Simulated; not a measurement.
KCeS2, 4 atoms in the cell. Symmetry: R-3m, No. 166, trigonal system. Conventional cell: a = 4.236 Å, b = 4.236 Å, c = 21.975 Å, α = 90.00°, β = 90.00°, γ = 120.00°. Ce (site symmetry -3m) has 6 S at 2.88 Å as nearest neighbours. K (site symmetry -3m) is surrounded by 6 S at 3.25 Å. S (site symmetry 3m) has 3 Ce at 2.88 Å and 3 K at 3.25 Å as nearest neighbours. The cell is a database's computed one.

- Program: an electronic-structure code
- Task: relaxation of cell and atoms
- Functional: PBEsol
- Dispersion: D3(BJ)
- Potentials or basis: built-in PAW
- Cutoff: 420 eV (not typed: the program's choice for these potentials)
- k mesh: 7 × 7 × 7
- Occupations: fermi-dirac, width 0.05 eV
- Spin: collinear spin, ferromagnetic start
- Starting moments: [1.0, 0.0, 0.0, 0.0] μB

Potentials or basis: built-in PAW.

Command:

```bash
$ dft run input.yaml --threads 2 --pin off --max-ram 5632MiB --backend cpu --events-out ev --progress --plain --runs-dir out
```

Hardware: 2 threads of Intel(R) Xeon(R) Platinum 8488C (Sapphire Rapids), on a shared host.

Question: Estimate the wall time of this run.

Answer: Run time: 37 s on 2 threads of Intel(R) Xeon(R) Platinum 8488C (Sapphire Rapids) (shared host), peak memory 0.61 GiB. Counts: scf iterations 58, plane waves 1991, k points 44, bands 27, ion steps 6.
